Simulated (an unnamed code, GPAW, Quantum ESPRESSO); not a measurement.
Equation of state of MnRh under PBEsol

```
Rh Mn
1.0
     3.04400    0.00000    0.00000
     0.00000    3.04400    0.00000
     0.00000    0.00000    3.04400
Rh Mn
1 1
Direct
  0.50000 0.50000 0.50000
  0.00000 0.00000 0.00000
```

The cell was scaled at fixed shape and fractions and run with GPAW, PAW data sets generated for this functional, cutoff 600 eV; PBEsol, k mesh 9 × 9 × 9 on the cell of 2 atoms, fermi-dirac occupations of 0.05 eV, collinear spin, ferromagnetic start, no spin-orbit coupling. Energies are those that the program minimises, any entropy of the smearing included. For a metal such a mesh isn't converged to the digits shown. The magnetic state is the one that the start led to, which needn't be the lowest.

```tsv
V (Å³/atom)	energy over the lowest row (meV/atom)
13.2566	1.72
13.5386	0.00
13.8207	5.70
14.1028	17.93
14.3848	?
14.6669	58.88
14.9489	86.43
```

**Question.** Fit the third-order Birch-Murnaghan form, give V0, B0 and B′, and predict the energy left open.

**Answer.** With y = (V0/V)^(2/3), E = E0 + (9 V0 B0/16) [(y - 1)³ B′ + (y - 1)² (6 - 4y)]. Least squares through the rows shown give V0 = 13.4579 Å³/atom, E0 = -0.29 meV, B0 = 207.0 GPa (1 eV/Å³ = 160.218 GPa) and B′ = 4.92, with a largest miss of 0.04 meV. At V = 14.3848 the form with these constants gives 35.87 meV; the run gave 35.85 meV an atom. Other set-ups at this level, from all their volumes (Å³/atom, GPa): unnamed code, all-electron LAPW, scalar-relativistic: V0 13.332, B0 207.8; Quantum ESPRESSO, GBRV 1.5 PBEsol: V0 13.360, B0 207.3.

Wall times with 2 atoms in the input: PBEsol equation of state in the unnamed code, 59 s on 2 threads of Intel Xeon 6975P-C (Granite Rapids). Each time covers all that its run computed. The hosts were shared, so the times are rough. The unnamed code was a development build. Quantum ESPRESSO was version 7.5.
